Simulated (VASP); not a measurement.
# GaSb (F-43m) in VASP: a series of runs, part 2 of 2

VASP 6.6.1. Earlier steps stand in the parts before.

## Step 3: Single point, PBE

This run uses another cell than the first one, of 28.62 Å³/atom, 1.004 times its volume.

Input file INCAR:

```
SYSTEM = GaSb
ALGO = Normal
EDIFF = 1E-6
ENCUT = 520
GGA = PE
ISIF = 2
ISMEAR = 0
LASPH = .TRUE.
LCHARG = .FALSE.
LREAL = .FALSE.
LWAVE = .FALSE.
NBANDS = 16
NELM = 80
PREC = Accurate
SIGMA = 0.012
```

Input file KPOINTS:

```
k-points
0
G
  8 8 8
  0 0 0
```

Input file POSCAR:

```
GaSb
1.0
    0.0000000000      3.0590000000      3.0590000000
    3.0590000000      0.0000000000      3.0590000000
    3.0590000000      3.0590000000      0.0000000000
Sb Ga
1 1
Direct
    0.7500000000      0.7500000000      0.7500000000
    0.0000000000      0.0000000000      0.0000000000
```

Potentials or basis: VASP PAW PBE potentials, release 64 (Sb, Ga_d).

Command:

```console
$ cat potpaw_PBE.64/Sb/POTCAR potpaw_PBE.64/Ga_d/POTCAR > POTCAR
$ mpirun -np 1 vasp_std > vasp.out
```

OUTCAR:

```text
SYSTEM = GaSb
   EDIFF = 1E-6
   ENCUT = 520
   GGA = PE
   ISIF = 2
   ISMEAR = 0
   LASPH = .TRUE.
   LREAL = .FALSE.
   NELM = 80
   PREC = Accurate

 ion  position               nearest neighbor table
   1  0.750  0.750  0.750-   2 2.65   2 2.65   2 2.65   2 2.65
   2  0.000  0.000  0.000-   1 2.65   1 2.65   1 2.65   1 2.65

  LATTYP: Found a face centered cubic cell.
 ALAT       =     6.1180000000

  Lattice vectors:

 A1 = (   0.0000000000,   3.0590000000,   3.0590000000)
 A2 = (   3.0590000000,   0.0000000000,   3.0590000000)
 A3 = (   3.0590000000,   3.0590000000,   0.0000000000)

Analysis of symmetry for initial positions (statically):
=====================================================================
 Subroutine PRICEL returns:
 Original cell was already a primitive cell.

 Routine SETGRP: Setting up the symmetry group for a
 face centered cubic supercell.

 Subroutine GETGRP returns: Found 24 space group operations
 (whereof 24 operations were pure point group operations)
 out of a pool of 48 trial point group operations.

[... 156 lines left out ...]
  ext. energy  EPLUGINS =         0.00000000
  ---------------------------------------------------
  free energy    TOTEN  =        -7.34581803 eV

  energy without entropy =       -7.34581312  energy(sigma->0) =       -7.34581558

 E-fermi :   4.8911     XC(G=0):  -9.0882

 val. band max:        4.8713724147   @ k =   0.0000   0.0000   0.0000
 cond. band min:       4.9070609045   @ k =   0.0000   0.0000   0.0000
 fundamental gap:      0.0356884897
 Fermi energy:         4.8911071158

 k-point     1 :       0.0000    0.0000    0.0000
  band No.  band energies     occupation
      1     -10.1661      2.00000
      2     -10.1661      2.00000
      3     -10.1661      2.00000
      4     -10.1165      2.00000
      5     -10.1165      2.00000
      6      -6.6050      2.00000
[... 433 lines left out ...]
      3     -10.1493      2.00000
      4     -10.1195      2.00000
      5     -10.1162      2.00000
      6      -4.6265      2.00000
[... 8 lines left out ...]
     15      14.5291      0.00000
     16      15.0416      0.00000

 [... further k-points ...]
[... 5 lines left out ...]
  --------------------------------------------------------------------------------------
  -------------------------------------------------------------------------------------
  Total        0.8421528      0.8421528      0.8421528     -0.0000000     -0.0000000      0.0000000
  in kB       23.5685600     23.5685600     23.5685600     -0.0000000     -0.0000000      0.0000000
  external PRESSURE =      23.5685600 kB  Pullay stress =       0.0000000 kB

 VOLUME and BASIS-vectors are now :
 -----------------------------------------------------------------------------
  energy-cutoff  :      520.00
  volume of cell :       57.25
      direct lattice vectors                 reciprocal lattice vectors
     0.000000000  3.059000000  3.059000000    -0.163452109  0.163452109  0.163452109
     3.059000000  0.000000000  3.059000000     0.163452109 -0.163452109  0.163452109
     3.059000000  3.059000000  0.000000000     0.163452109  0.163452109 -0.163452109

 POSITION                                       TOTAL-FORCE (eV/Angst)
 -----------------------------------------------------------------------------------
      4.58850      4.58850      4.58850         0.000000      0.000000      0.000000
      0.00000      0.00000      0.00000        -0.000000     -0.000000     -0.000000
 -----------------------------------------------------------------------------------
    total drift:                               -0.000002     -0.000002     -0.000002

  FREE ENERGIE OF THE ION-ELECTRON SYSTEM (eV)
  ---------------------------------------------------
  free  energy   TOTEN  =        -7.3458180325 eV

  energy  without entropy=       -7.3458131211  energy(sigma->0) =       -7.34581558
```

stdout:

```text
POSCAR found type information on POSCAR SbGa
 POSCAR found :  2 types and       2 ions
 scaLAPACK will be used
 LDA part: xc-table for (Slater+PW92), standard interpolation
 POSCAR, INCAR and KPOINTS ok, starting setup
 FFT: planning ... GRIDC
 FFT: planning ... GRID_SOFT
 FFT: planning ... GRID
 WAVECAR not read
 entering main loop
```

Run time: 37 s. Hardware: 1 thread of AMD EPYC 7R13, shared host; peak memory 0.16 GiB.

What came out:

```yaml
Free_energy: -7.3458 eV
Pressure: 2.4 GPa
Band_gap_on_the_k_mesh: 0.04 eV, direct
```

Caveat: spin-orbit coupling is left out, which moves the levels of the heavy elements.

## Step 4: Single point, PBE

This run uses another cell than the first one, of 28.62 Å³/atom, 1.004 times its volume.

Input file INCAR:

```
PREC = Accurate
ENCUT = 520
EDIFF = 1E-7
ISMEAR = 0
SIGMA = 0.015
LREAL = F
LASPH = T
NELM = 80
ALGO = Normal
ISIF = 2
LWAVE = F
LCHARG = F
GGA = PE
NBANDS = 16
```

Input file KPOINTS:

```
regular mesh
0
Gamma
  8 8 8
```

POSCAR is that of step 3.

Command:

```console
$ cat potpaw_PBE.64/Sb/POTCAR potpaw_PBE.64/Ga_d/POTCAR > POTCAR
$ mpirun -np 1 vasp_std > vasp.out
```

Run time: 37 s. Hardware: 1 thread of AMD EPYC 7R13, shared host; peak memory 0.16 GiB.

Results (log left out):

```
Free energy            : -7.3458 eV
Pressure               : 2.4 GPa
Band gap on the k mesh : 0.04 eV, direct
```

Levels at points of the mesh, in eV from the valence-band top:
| k point | band 5 | band 6 | band 7 | band 8 | band 9 | band 10 | band 11 | band 12 | band 13 | band 14 |
| --- | --- | --- | --- | --- | --- | --- | --- | --- | --- | --- |
| (0.00, 0.00, 0.00) | -14.99 | -11.48 | 0.00 | 0.00 | 0.00 | 0.04 | 2.78 | 2.78 | 2.78 | 5.81 |
| (0.50, 0.00, 0.00) | -14.99 | -9.85 | -6.37 | -1.15 | -1.15 | 0.40 | 3.75 | 3.75 | 6.47 | 9.36 |
| (0.50, 0.50, 0.00) | -14.98 | -9.02 | -6.81 | -2.57 | -2.57 | 0.90 | 1.25 | 8.68 | 8.68 | 10.06 |

Caveat: spin-orbit coupling is left out, which moves the levels of the heavy elements.

## Step 5: Single point, PBE

This run uses another cell than the first one, of 28.62 Å³/atom, 1.004 times its volume.

Input file INCAR:

```
PREC     = Accurate       # precision mode
ENCUT    = 520            # plane-wave cutoff, eV
EDIFF    = 1E-6           # SCF threshold, eV
ISMEAR   = 0              # smearing method
SIGMA    = 0.03           # smearing width, eV
LREAL    = False          # projectors in reciprocal space
LASPH    = True           # aspherical terms in the spheres
NELM     = 80             # most SCF steps
ALGO     = Normal         # electronic algorithm
ISIF     = 2              # what is computed and relaxed
LWAVE    = False          # write WAVECAR
LCHARG   = False          # write CHGCAR
GGA      = PE             # functional
NBANDS   = 16             # bands
```

KPOINTS is that of step 4.

POSCAR is that of step 4.

Command:

```console
$ cat potpaw_PBE.64/Sb/POTCAR potpaw_PBE.64/Ga_d/POTCAR > POTCAR
$ mpirun -np 1 vasp_std > vasp.out
```

Run time: 31 s. Hardware: 1 thread of AMD EPYC 7R13, shared host; peak memory 0.16 GiB.

It converged, with:

```
Free energy            : -7.3458 eV
Pressure               : 2.4 GPa
Band gap on the k mesh : 0.04 eV, direct
```

Levels at points of the mesh, in eV from the valence-band top:
```csv
k point,band 7,band 8,band 9,band 10,band 11,band 12
"(0.00, 0.00, 0.00)",0.00,0.00,0.00,0.04,2.78,2.78
"(0.50, 0.00, 0.00)",-6.37,-1.15,-1.15,0.40,3.75,3.75
"(0.50, 0.50, 0.00)",-6.81,-2.57,-2.57,0.90,1.25,8.68
```

Caveat: spin-orbit coupling is left out, which moves the levels of the heavy elements.

## Step 6: Single point, PBE

This run uses another cell than the first one, of 28.62 Å³/atom, 1.004 times its volume.

Input file INCAR:

```
SYSTEM = GaSb
PREC = Accurate ; ENCUT = 520
EDIFF = 1E-7 ; ISMEAR = 0
SIGMA = 0.020999999999999998 ; LREAL = .False.
LASPH = .True. ; NELM = 100
ALGO = Normal ; ISIF = 2
LWAVE = .False. ; LCHARG = .True.
GGA = PE ; LELF = .True.
LVHAR = .True. ; NBANDS = 16
```

Input file KPOINTS:

```
Automatic mesh
0
Gamma
  8 8 8
  0 0 0
```

POSCAR is that of step 5.

Potentials or basis: VASP PAW PBE potentials, release 64 (Sb, Ga_d).

Command:

```console
$ cat potpaw_PBE.64/Sb/POTCAR potpaw_PBE.64/Ga_d/POTCAR > POTCAR
$ mpirun -np 1 vasp_std > vasp.out
```

Run time: 36 s. Hardware: 1 thread of AMD EPYC 7R13, shared host; peak memory 0.16 GiB.

It converged, with:

| Item | Value |
| --- | --- |
| Free energy | -7.3458 eV |
| Pressure | 2.4 GPa |
| Band gap on the k mesh | 0.04 eV, direct |

Levels at points of the mesh, in eV from the valence-band top:
```csv
k point,band 7,band 8,band 9,band 10,band 11,band 12
"(0.00, 0.00, 0.00)",0.00,0.00,0.00,0.04,2.78,2.78
"(0.50, 0.00, 0.00)",-6.37,-1.15,-1.15,0.40,3.75,3.75
"(0.50, 0.50, 0.00)",-6.81,-2.57,-2.57,0.90,1.25,8.68
```

Caveat: spin-orbit coupling is left out, which moves the levels of the heavy elements.

## Step 7: Summary

| level | cell | smearing | gap on the mesh (eV) | pressure (GPa) |
| --- | --- | --- | --- | --- |
| PBE+D4 | a = 4.320 Å, angles 60.0°, 2 atoms | fermi-dirac 0.05 eV | - | 0.1 |
| PBE | a = 4.326 Å, angles 60.0°, 2 atoms | gaussian 0.012 eV | 0.04 | 2.4 |
| PBE | a = 4.326 Å, angles 60.0°, 2 atoms | gaussian 0.015 eV | 0.04 | 2.4 |
| PBE | a = 4.326 Å, angles 60.0°, 2 atoms | gaussian 0.03 eV | 0.04 | 2.4 |
| PBE | a = 4.326 Å, angles 60.0°, 2 atoms | gaussian 0.021 eV | 0.04 | 2.4 |

Alike in all rows: task single point; potentials or basis VASP PAW PBE potentials, release 64 (Sb, Ga_d); no spin polarisation; k mesh 8 × 8 × 8; cutoff (eV) 520.

Caveats: spin-orbit coupling is left out, which moves the levels of the heavy elements; pairwise dispersion overbinds metals, which lowers pressure and volume (some runs).

Absolute energies hang on the potentials; compare differences alone.

## Step 8: How close it comes

Step 3. Measured gap of GaSb: 0.811 eV (direct; 4.2 K; a printed reference work, data compilation). This calculation gives 0.04 eV (-0.78 eV). Spin-orbit coupling on Ga, Sb is left out. The value is that of PBE on a finite k mesh, which can miss the band edges, without temperature or zero-point motion. Semilocal functionals fall short of measured gaps as a rule.

Step 4. Measured gap of GaSb: 0.811 eV (direct; 4.2 K; a printed reference work, data compilation). This calculation gives 0.04 eV (-0.78 eV). Spin-orbit coupling on Ga, Sb is left out. The value is that of PBE on a finite k mesh, which can miss the band edges, without temperature or zero-point motion. Semilocal functionals fall short of measured gaps as a rule.

Step 5. A measured gap of GaSb is 0.811 eV (direct; 4.2 K; a printed reference work, data compilation); the calculated 0.04 eV misses it by -0.78 eV. Spin-orbit coupling on Ga, Sb is left out. The value is that of PBE on a finite k mesh, which can miss the band edges, without temperature or zero-point motion. Semilocal functionals fall short of measured gaps as a rule.

Step 6. Against the measured gap of GaSb, 0.811 eV (direct; 4.2 K; a printed reference work, data compilation), the calculated 0.04 eV is off by -0.78 eV. Spin-orbit coupling on Ga, Sb is left out. The value is that of PBE on a finite k mesh, which can miss the band edges, without temperature or zero-point motion. Semilocal functionals fall short of measured gaps as a rule.
